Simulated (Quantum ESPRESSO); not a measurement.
The system is WO2.

```
W O
1.0
     4.86000    0.00000    0.00000
     0.00000    4.86000    0.00000
     0.00000    0.00000    2.77000
W O
2 4
Direct
  0.00000 0.00000 0.00000
  0.50000 0.50000 0.50000
  0.30000 0.30000 0.00000
  0.20000 0.80000 0.50000
  0.70000 0.70000 0.00000
  0.80000 0.20000 0.50000
```

Base run:

- Program: Quantum ESPRESSO 7.5
- Functional: PBE
- Potentials or basis: SSSP 1.3 efficiency PBE
- Cutoff: 748 eV
- Density cutoff: 5987 eV
- k mesh: 4 × 4 × 7
- Occupations: gaussian, width 0.05 eV
- Spin: collinear spin, ferromagnetic start
- Starting moments: [2.0, 2.0, 0.0, 0.0, 0.0, 0.0] μB
- Hubbard terms: W d U = 6 eV

Its results: band gap on the k mesh none (metal or under the smearing width); pressure 39.7 GPa; largest force 2.715 eV/Å.

Task: The run is repeated on the same cell with these changes: spin from collinear spin, ferromagnetic start to no spin polarisation; magnetic state asked for from fm to nm. What comes out?

Result: Band gap on the k mesh none (metal or under the smearing width); pressure 26.0 GPa; largest force 4.546 eV/Å.

Caveats: forces of over 1 eV/Å show positions far from the minimum, so gaps and moduli don't describe the material at rest; the pressure on the cell as given is tens of GPa (some runs); U without spin polarisation on a metal has little footing (some runs).

Cost: of two timed runs behind this (PBE+U single point; inputs of 6 atoms), the shorter took 55 s of wall time and the longer 73 s, on 2 MPI ranks of Arm Neoverse V2. Launch command: `OMP_NUM_THREADS=1 mpirun -n 2 pw.x -nk 2 -in pw.in > pw.out`. The hosts were shared, so the times are rough.
